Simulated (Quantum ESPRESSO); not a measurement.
Runs of Quantum ESPRESSO 7.5 on RbCl. It takes space group Pm-3m (No. 221, cubic). Conventional cell: a = 3.936 Å, b = 3.936 Å, c = 3.936 Å, α = 90.00°, β = 90.00°, γ = 90.00°. Rb (site symmetry m-3m) has 8 Cl at 3.41 Å as nearest neighbours. Cl (site symmetry m-3m) has 8 Rb at 3.41 Å as nearest neighbours. Measurements of this composition are mostly on another form, of space group No. 225.

```csv
task,level,potentials or basis,spin,cell,k mesh,cutoff (eV),smearing,dos occupations,ASE optimiser,form of the LDA correlation,rVV10 parameter b,gap on the mesh (eV),pressure (GPa)
projected density of states,PBEsol+D2,PseudoDojo 0.4 FR PBEsol standard,"SOC, no magnetisation",as given,7 × 7 × 7,789,cold 0.05 eV,tetrahedra_opt,-,-,-,4.79,-2.1
relaxation of cell and atoms,PBE,GBRV 1.5 PBE,off,relaxed from: volume scaled by 1.15,7 × 7 × 7,612,fermi-dirac 0.1 eV,-,BFGS,-,-,(a),0.0
single point,LDA+rVV10,GBRV 1.5 LDA,off,as given,7 × 7 × 7,612,methfessel-paxton 0.2 eV,-,-,PW92,6.3,(b),-4.1
real-space fields,PBE,PseudoDojo 0.4 FR PBEsol standard,"SOC, no magnetisation","atoms moved at random, drawn with an rms of 0.1 Å",6 × 6 × 6,789,gaussian 0.1 eV,-,-,-,-,4.97,0.9
```

**Question.** Estimate the missing entries.

**Answer.** (a) 4.77; (b) 4.36.

Caveats: an odd mesh through Γ misses points on the zone boundary, where band edges often lie (some runs); this smearing can shift energies of a crystal with a gap (some runs); D2 keeps the scale fitted for PBE (some runs); rVV10's parameter b was fitted to another functional (some runs); the potentials were made for another functional, which shifts forces and pressure (some runs).

A k mesh can miss the band edges, and rows without SOC leave out spin-orbit coupling on Rb.

Cost: 4 timed runs behind this (inputs of 2 atoms) took 21 s to 4.6 min of wall time each, on one thread of Arm Neoverse V1. Among them: PBE cell relaxation, 78 s. The hosts were shared with other jobs, which can slow a run.
